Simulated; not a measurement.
## SbAs: what symmetry allows forces and stress to be

```yaml
crystal:
  lattice:
    - [2.03271, 1.17359, 3.71659]
    - [-2.03271, 1.17359, 3.71659]
    - [0.00000, -2.34718, 3.71659]
  atoms:
    - { symbol: Sb, position: [0.22910, 0.22910, 0.22910] }
    - { symbol: As, position: [0.78368, 0.78368, 0.74534] }
```

Level of theory: DFT PBEsol, scalar-relativistic, plane waves, PAW.

Cutoff 420 eV; k points 12×12×12 on the computed 2-atom cell (Γ-centred); Gaussian smearing, width 0.10 eV; no spin polarisation.

This distorted cell has space group Cm, with 2 operations.

**Question.** Without a calculation: in which directions can each atom feel a force?

**Answer.** A force must be left unchanged by every operation that keeps its atom in place, so it lies in the space that those operations leave fixed. Atoms that the group maps onto each other feel forces of one size.
| atom | site symmetry | operations at the site | equivalent to atom | allowed force (Cartesian) |
| --- | --- | --- | --- | --- |
| Sb1 | m | 2 | 1 | in the plane normal to (1.00, 0.00, 0.00) |
| As2 | m | 2 | 2 | in the plane normal to (1.00, 0.00, 0.00) |

That leaves 4 independent force components of 6, tied by 2 conditions that the forces sum to zero, so 2 remain. A relaxation in this cell that keeps the symmetry moves the atoms in these directions alone.

**Question.** And the stress tensor?

**Answer.** It must be invariant under the point group, which leaves 4 independent components: xz, xy vanish.

**Question.** Do the computed values obey this?

**Answer.** Yes. Forces (eV/Å):
```
Sb1  0.000  0.347  0.167
As2  0.000 -0.347 -0.167
```

Stress (GPa, compression positive, xx yy zz yz xz xy): -2.00 -0.46 -2.08 1.68 0.00 0.00. The program imposes the same operations on density, forces and stress, so this confirms the analysis and is no independent test of the calculation.

Time and hardware: the PBEsol single point behind this (2 atoms in its input) took 29 s of wall time on one thread (processor not recorded). The program was a development build.
